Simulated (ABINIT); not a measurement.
Runs of ABINIT 10.8.3 (patched build) on LuSb. Symmetry: Fm-3m, No. 225, cubic system. Conventional cell: a = 6.079 Å, b = 6.079 Å, c = 6.079 Å, α = 90.00°, β = 90.00°, γ = 90.00°. Lu (site symmetry m-3m) is surrounded by 6 Sb at 3.04 Å. Sb (site symmetry m-3m) is surrounded by 6 Lu at 3.04 Å. The cell is a database's computed one.

```tsv
task	level	potentials or basis	cell	k mesh	cutoff (eV)	cell freedom (optcell)	optimiser (ionmov)	cutoff smearing ecutsm (Ha)	force stop (Ha/bohr)	stop of the response cycle (tolvrs)	gap on the mesh (eV)	pressure (GPa)	relaxed volume (Å³/atom)
relaxation of cell and atoms	PBEsol	PseudoDojo NC SR PBEsol v0.4.1 standard	relaxed	6 × 6 × 6	1361	2	2	0.5	2e-05	-	none	0.0	(b)
phonons	PBEsol	PseudoDojo NC SR PBEsol v0.4.1 standard	as given	4 × 4 × 4, with 4 shifts	1252	-	-	-	-	1e-09	-	-2.7	-
single point	LDA	JTH PAW LDA v2.0	cell relaxed	6 × 6 × 6	626	-	-	-	-	-	none	(a)	-
relaxation of cell and atoms	LDA	JTH PAW LDA v2.0	relaxed	6 × 6 × 6	626	2	2	0.5	2e-05	-	none	0.0	26.03
single point	PBEsol	PseudoDojo NC SR PBEsol v0.4.1 standard	as given	6 × 6 × 6	1252	-	-	-	-	-	none	-2.9	-
phonon dispersion	LDA	JTH PAW LDA v2.0	cell relaxed at zero pressure by an earlier run	4 × 4 × 4, with 4 shifts	626	-	-	0.5	-	1e-08	-	0.3	-
single point	PBEsol	PseudoDojo NC SR PBEsol v0.4.1 standard	cell relaxed	6 × 6 × 6	1361	-	-	-	-	-	none	0.0	-
```

Alike in all rows: no spin polarisation; smearing fermi-dirac 0.05 eV.

Problem. Fill in the values left out.

Solution. (a) -0.3; (b) 26.94.

Caveats: the mesh is coarse for a metal's response (some runs).

A k mesh can miss the band edges, and the runs leave out spin-orbit coupling on Lu, Sb.

A gap of «none» marks a metal or a gap under the smearing width.

Run times: 7 timed runs behind this took 24 s to 17 min of wall time each (median 2.3 min), on 1 to 4 threads or MPI ranks of various AMD EPYC, Arm Neoverse and Intel Xeon processors. Among them: LDA single point (2 atoms), 24 s on 4 MPI ranks; PBEsol single point (2 runs, 2 atoms), 34 s to 3.1 min each on 1 to 4 threads or MPI ranks; LDA cell relaxation (2 atoms), 1.9 min on 4 MPI ranks; PBEsol phonon run, 2.3 min on 4 MPI ranks; PBEsol cell relaxation (2 atoms), 16 min on one thread. This isn't a like-for-like benchmark. The hosts were shared with other jobs.
